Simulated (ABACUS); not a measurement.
# TiOs (Pm-3m) in ABACUS: equation of state

How stiff is TiOs in PBE, and what volume does it want? The cell is scaled to several volumes.

All numbers are computed with ABACUS 3.10.1; they aren't measurements. Logs are shortened: lines on timing, memory, paths and dates and some standing lists are left out, and cuts for length are marked.

### Step 1. Starting point

It takes space group Pm-3m (No. 221, cubic). The conventional cell has a = 3.080 Å, b = 3.080 Å, c = 3.080 Å, α = 90.00°, β = 90.00°, γ = 90.00°. Os (site symmetry m-3m) is surrounded by 8 Ti at 2.67 Å. Ti (site symmetry m-3m) is surrounded by 8 Os at 2.67 Å.

### Step 2. Equation of state, PBE, 13.73 Å³/atom (volume scaled by 0.94)

Contents of INPUT:

```
INPUT_PARAMETERS
suffix              TiOs
calculation         scf
basis_type          pw
pseudo_dir          ./
symmetry            1
dft_functional      pbe
ecutwfc             84
pseudo_rcut         10
nspin               1
nbands              18
ks_solver           dav
smearing_method     fd
smearing_sigma      0.00367493
scf_thr             1e-08
scf_nmax            100
mixing_type         broyden
mixing_beta         0.7
cal_force           1
cal_stress          1
kpar                4
```

Contents of STRU:

```
ATOMIC_SPECIES
Os 190.2300 Os.upf
Ti 47.8670 Ti.upf

LATTICE_CONSTANT
1.8897261246

LATTICE_VECTORS
3.0171252148 0.0000000000 0.0000000000
0.0000000000 3.0171252148 0.0000000000
0.0000000000 0.0000000000 3.0171252148

ATOMIC_POSITIONS
Direct

Os
0.0
1
0.0000000000 0.0000000000 0.0000000000 1 1 1

Ti
0.0
1
0.5000000000 0.5000000000 0.5000000000 1 1 1
```

Contents of KPT:

```
K_POINTS
0
Gamma
9 9 9 0 0 0
```

Potentials or basis: PseudoDojo NC SR 0.4.1 PBE standard, plane waves.

Run with:

```console
$ OMP_NUM_THREADS=1 mpirun -np 4 abacus > log
```

running log:

```text
ABACUS v3.10.1

               Atomic-orbital Based Ab-initio Computation at UStc

 ------------------------------------------------------------------------------------

 READING GENERAL INFORMATION
                           global_out_dir = OUT.TiOs/
                           global_in_card = INPUT
                               pseudo_dir = ./
                              orbital_dir =
                                    DSIZE = 4
                                    GSIZE = 1

 READING UNITCELL INFORMATION
                                    ntype = 2
                  lattice constant (Bohr) = 1.88973
              lattice constant (Angstrom) = 1

 READING ATOM TYPE 1
                               atom label = Os
                      L=0, number of zeta = 1
                      L=1, number of zeta = 1
                      L=2, number of zeta = 1
             number of atom for this type = 1

 READING ATOM TYPE 2
                               atom label = Ti
                      L=0, number of zeta = 1
                      L=1, number of zeta = 1
                      L=2, number of zeta = 1
             number of atom for this type = 1

                        TOTAL ATOM NUMBER = 2
DIRECT COORDINATES
    atom                   x                   y                   z     mag                  vx                  vy                  vz
taud_Os1            0.0000000000        0.0000000000        0.0000000000  0.0000        0.0000000000        0.0000000000        0.0000000000
taud_Ti1            0.5000000000        0.5000000000        0.5000000000  0.0000        0.0000000000        0.0000000000        0.0000000000

                          Volume (Bohr^3) = 185.343
                             Volume (A^3) = 27.465

 Lattice vectors: (Cartesian coordinate: in unit of a_0)
             +3.01713                  +0                  +0
                   +0            +3.01713                  +0
                   +0                  +0            +3.01713
 Reciprocal vectors: (Cartesian coordinate: in unit of 2 pi/a_0)
            +0.331441                  -0                  +0
                   -0           +0.331441                  -0
                   +0                  -0           +0.331441
 The esolver type has been set to : ksdft_pw

                PAO radial cut off (Bohr) = 10

 Read in pseudopotential file is Os.upf
                     pseudopotential type = NC
          exchange-correlation functional = PBE
                 nonlocal core correction = 1
                        valence electrons = 16
                                     lmax = 3
                           number of zeta = 4
                     number of projectors = 8
                           L of projector = 0
                           L of projector = 0
                           L of projector = 1
                           L of projector = 1
                           L of projector = 2
                           L of projector = 2
                           L of projector = 3
                           L of projector = 3
                PAO radial cut off (Bohr) = 10

 Read in pseudopotential file is Ti.upf
                     pseudopotential type = NC
          exchange-correlation functional = PBE
                 nonlocal core correction = 1
                        valence electrons = 12
                                     lmax = 2
                           number of zeta = 4
                     number of projectors = 6
                           L of projector = 0
                           L of projector = 0
                           L of projector = 1
                           L of projector = 1
                           L of projector = 2
                           L of projector = 2
     initial pseudo atomic orbital number = 20

 SETUP THE ELECTRONS NUMBER
            electron number of element Os = 16
      total electron number of element Os = 16
            electron number of element Ti = 12
      total electron number of element Ti = 12
            AUTOSET number of electrons:  = 28
                           occupied bands = 14
                                   NBANDS = 18
                                   NLOCAL = 18

%%%%%%%%%%%%%%%%%%%%%%%%%%%%%%%%%%%%%%%%%%%%%%%%%%%%%%%%%%%%%%%%%%%%%%%%%%%%%%%%%%%%%%%%%%%%%%%%%%%%%%%%%%
 Warning: the number of valence electrons in pseudopotential > 8 for Os: [Xe] 4f14 5d6 6s2
 Warning: the number of valence electrons in pseudopotential > 4 for Ti: [Ar] 3d2 4s2
 Pseudopotentials with additional electrons can yield (more) accurate outcomes, but may be less efficient.
 If you're confident that your chosen pseudopotential is appropriate, you can safely ignore this warning.
%%%%%%%%%%%%%%%%%%%%%%%%%%%%%%%%%%%%%%%%%%%%%%%%%%%%%%%%%%%%%%%%%%%%%%%%%%%%%%%%%%%%%%%%%%%%%%%%%%%%%%%%%%

 SETUP THE PLANE WAVE BASIS
 energy cutoff for charge/potential (unit:Ry) = 336
            fft grid for charge/potential = [ 36, 36, 36 ]
                        fft grid division = [ 1, 1, 1 ]
        big fft grid for charge/potential = [ 36, 36, 36 ]
                                     nbxx = 46656
                                     nrxx = 46656

 SETUP PLANE WAVES FOR CHARGE/POTENTIAL
                    number of plane waves = 19309
                         number of sticks = 869

 PARALLEL PW FOR CHARGE/POTENTIAL
     PROC   COLUMNS(POT)             PW
        1            869          19309
 --------------- sum -------------------
        1            869          19309
                            number of |g| = 233
                                  max |g| = 30.3195
                                  min |g| = 0

----------- Double Check Mixing Parameters Begin ------------
mixing_type: broyden
mixing_beta: 0.7
mixing_gg0: 1
mixing_gg0_min: 0.1
mixing_ndim: 8
----------- Double Check Mixing Parameters End ------------

 LATTICE VECTORS: (CARTESIAN COORDINATE: IN UNIT OF A0)
             +3.01713                  +0                  +0
                   +0            +3.01713                  +0
                   +0                  +0            +3.01713
                       right hand lattice = 1
                                   NORM_A = 3.01713
                                   NORM_B = 3.01713
                                   NORM_C = 3.01713
                           ALPHA (DEGREE) = 90
                           BETA  (DEGREE) = 90
                           GAMMA (DEGREE) = 90

 The lattice vectors have been changed (STRU_SIMPLE.cif)

(for optimal symmetric configuration:)
                             BRAVAIS TYPE = 1
                     BRAVAIS LATTICE NAME = 01. Cubic P (simple)
                                    ibrav = 1
                                    IBRAV = 1
                                  BRAVAIS = SIMPLE CUBIC
                       LATTICE CONSTANT A = 3.01713
Original cell was already a primitive cell.
                        ROTATION MATRICES = 48
              PURE POINT GROUP OPERATIONS = 48
                   SPACE GROUP OPERATIONS = 48
                              POINT GROUP = O_h
               POINT GROUP IN SPACE GROUP = O_h

 SETUP K-POINTS
                                    nspin = 1
                   Input type of k points = Monkhorst-Pack(Gamma)
                                   nkstot = 729
                       right hand lattice = 1
(for reciprocal lattice: )
                             BRAVAIS TYPE = 1
                     BRAVAIS LATTICE NAME = 01. Cubic P (simple)
                                    ibrav = 1
                       right hand lattice = 1
(for k-lattice: )
                             BRAVAIS TYPE = 1
                     BRAVAIS LATTICE NAME = 01. Cubic P (simple)
                                    ibrav = 1
                       right hand lattice = 1
                        ROTATION MATRICES = 48
                               nkstot_ibz = 35
K-POINTS REDUCTION ACCORDING TO SYMMETRY
     IBZ    DIRECT_X    DIRECT_Y    DIRECT_Z  WEIGHT  ibz2bz
       1  0.00000000  0.00000000  0.00000000  0.0014       0
       2  0.11111111  0.00000000  0.00000000  0.0082       1
       3  0.22222222  0.00000000  0.00000000  0.0082       2
       4  0.33333333  0.00000000  0.00000000  0.0082       3
       5  0.44444444  0.00000000  0.00000000  0.0082       4
       6  0.11111111  0.11111111  0.00000000  0.0165      10
[... 22 lines left out ...]
      29  0.33333333  0.33333333  0.22222222  0.0329     192
      30  0.44444444  0.33333333  0.22222222  0.0658     193
[... 5 further k points ...]

                               nkstot now = 35
[... K-POINTS DIRECT COORDINATES: 35 rows ...]

           k-point number in this process = 9
       minimum distributed K point number = 8
[... stars of the k points ...]

[... K-POINTS CARTESIAN COORDINATES: 9 rows ...]

[... K-POINTS DIRECT COORDINATES: 9 rows ...]

 SETUP PLANE WAVES FOR WAVE FUNCTIONS
     energy cutoff for wavefunc (unit:Ry) = 84
              fft grid for wave functions = [ 36, 36, 36 ]
                    number of plane waves = 2801
                         number of sticks = 241

 PARALLEL PW FOR WAVE FUNCTIONS
     PROC   COLUMNS(POT)             PW
        1            241           2801
 --------------- sum -------------------
        1            241           2801

 SETUP NONLOCAL PSEUDOPOTENTIALS IN PLANE WAVE BASIS
 Os non-local projectors:
 projector 1 L=0
 projector 2 L=0
 projector 3 L=1
 projector 4 L=1
 projector 5 L=2
 projector 6 L=2
 projector 7 L=3
 projector 8 L=3
 Ti non-local projectors:
 projector 1 L=0
 projector 2 L=0
 projector 3 L=1
 projector 4 L=1
 projector 5 L=2
 projector 6 L=2
      TOTAL NUMBER OF NONLOCAL PROJECTORS = 50

 Init Non-Local PseudoPotential table :
 Init Non-Local-Pseudopotential done.

                                     npwx = 2469

 Make real space PAO into reciprocal space.
       max mesh points in Pseudopotential = 1001
     dq(describe PAO in reciprocal space) = 0.01
                                    max q = 1104

 number of pseudo atomic orbitals for Os is 4
WARNING: norm of atomic wavefunction # 3 of atomic type Os is 0.999998, renormalized
WARNING: norm of atomic wavefunction # 4 of atomic type Os is 0.999953, renormalized

 number of pseudo atomic orbitals for Ti is 4
WARNING: norm of atomic wavefunction # 3 of atomic type Ti is 0.999984, renormalized
WARNING: norm of atomic wavefunction # 4 of atomic type Ti is 0.999619, renormalized

 -------------------------------------------
 SELF-CONSISTENT
 -------------------------------------------
                                 init_chg = atomic

 PW ALGORITHM --------------- ION=   1  ELEC=   1--------------------------------
 Notice: Threshold on eigenvalues was too large.
 hsover_error=0.28 > DRHO=0.105367
 Origin diag ethr = 0.01
 New diag ethr = 0.000376309

 Density error is 0.0993430799424
                          Error Threshold = 0.000376309105532
----------------------------------------------------------
     Energy           Rydberg                 eV
----------------------------------------------------------
 E_KohnSham     -321.1518122466      -4369.4945695801
 E_Harris       -323.7542820275      -4404.9029874730
 E_Fermi        1.6450319547         22.3818079754
----------------------------------------------------------
[... 135 lines left out ...]
 Density error is 4.0202417059e-09
                          Error Threshold = 8.93420482173e-11
----------------------------------------------------------
     Energy           Rydberg                 eV
----------------------------------------------------------
 E_KohnSham     -321.1835046145      -4369.9257663668
 E_KS(sigma->0) -321.1833327705      -4369.9234283089
 E_Harris       -321.1838790827      -4369.9308612680
 E_band         -13.3149204575       -181.1587866384
 E_one_elec     -53.1759551628       -723.4959868072
 E_Hartree      44.0275412092        599.0254293744
 E_xc           -58.9693789595       -802.3195613698
 E_Ewald        -253.0653680133      -3443.1309714483
 E_entropy(-TS) -0.0003436881        -0.0046761159
 E_descf        0.0000000000         0.0000000000
 E_exx          0.0000000000         0.0000000000
 E_Fermi        1.6165621157         21.9944559445
----------------------------------------------------------

 charge density convergence is achieved
 final etot is -4369.9257664 eV
 EFERMI = 21.994455945 eV

 STATE ENERGY(eV) AND OCCUPATIONS    NSPIN == 1
 1/9 kpoint (Cartesian) = 0.0000 0.0000 0.0000 (2469 pws)
       1       -64.0795     0.00274348
       2       -34.8250     0.00274348
       3       -23.4091     0.00274348
       4       -23.4091     0.00274348
       5       -23.4091     0.00274348
       6       -10.9788     0.00274348
[... 10 lines left out ...]
      17        26.0122    3.47410e-38
      18        26.0122    3.47410e-38
[... 83 lines left out ...]
       2       -34.8202      0.0329218
       3       -23.4309      0.0329218
       4       -23.4231      0.0329218
       5       -23.4036      0.0329218
       6       -11.0271      0.0329218
[... 10 lines left out ...]
      17        24.6431    3.24927e-25
      18        24.8281    8.03619e-27

[... levels at 3 further k points ...]

------------------------------------------------------------------------------------------
 TOTAL-FORCE (eV/Angstrom)
------------------------------------------------------------------------------------------
                       Os1         0.0000000000         0.0000000000         0.0000000000
                       Ti1         0.0000000000         0.0000000000         0.0000000000
------------------------------------------------------------------------------------------

----------------------------------------------------------------
 TOTAL-STRESS (KBAR)
----------------------------------------------------------------
       219.0442785569        -0.0000000000         0.0000000000
        -0.0000000000       219.0442785569         0.0000000000
         0.0000000000         0.0000000000       219.0442785569
----------------------------------------------------------------
 TOTAL-PRESSURE: 219.044279 KBAR

 --------------------------------------------
 !FINAL_ETOT_IS -4369.9257663668495297 eV
 --------------------------------------------
```

Wall time 22 s (4 MPI ranks of Intel Xeon Platinum 8259CL at 2.50GHz (Skylake/Cascade Lake), shared host); peak memory 0.32 GiB.

What came out:

| Property | Result |
| --- | --- |
| Free energy | -4369.9258 eV |
| Pressure | 21.9 GPa |
| Band gap on the k mesh | none (metal or under the smearing width) |

(Continued in part 2 of 2.)
